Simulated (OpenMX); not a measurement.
HfN:

```
Hf N
1.0
     0.00000    2.25600    2.25600
     2.25600    0.00000    2.25600
     2.25600    2.25600    0.00000
Hf N
1 1
Cartesian
  0.0000 0.0000 0.0000
  2.2560 2.2560 2.2560
```

- Program: OpenMX 3.8.5
- Task: single point
- Functional: LDA-PW92
- Potentials or basis: OpenMX 2013 LDA set, Hf7.0-s3p2d2f1, N6.0-s2p2d1, grid cutoff 400 Ry
- k mesh: 11 × 11 × 11
- Occupations: fermi-dirac, width 0.05 eV
- Spin: collinear spin, ferromagnetic start
- Starting moments: [0.5, 0.0] μB

On this cell: pressure -9.7 GPa; largest force zero by symmetry; net moment 0.00 μB per cell; band gap on the k mesh none (metal or under the smearing width).

The same run follows on a disturbed copy (atoms moved at random, drawn with an rms of 0.15 Å):

```xyz
2
Lattice="0.0000 2.2560 2.2560 2.2560 0.0000 2.2560 2.2560 2.2560 0.0000" Properties=species:S:1:pos:R:3 pbc="T T T"
Hf   -0.0530   -0.0280    0.0261
N     2.1596    2.1630    2.2392
```

Question: What changes?

Answer: The energy (extrapolated to zero smearing) moves by +24.0 meV/atom; pressure -8.6 GPa; largest force 1.073 eV/Å; net moment 0.00 μB per cell; band gap on the k mesh none (metal or under the smearing width).

Forces on the atoms (eV/Å):
```
Hf  -0.525 -0.779 -0.519
N    0.523  0.781  0.518
```

Caveats: the basis of atomic orbitals isn't converged, which shifts pressures, moduli and gaps.

Of two timed runs behind this (LDA-PW92 single point; inputs of 2 atoms), the shorter took 3.6 min of wall time and the longer 3.9 min, on one thread of Arm Neoverse V2. The hosts were shared, so the times are rough.
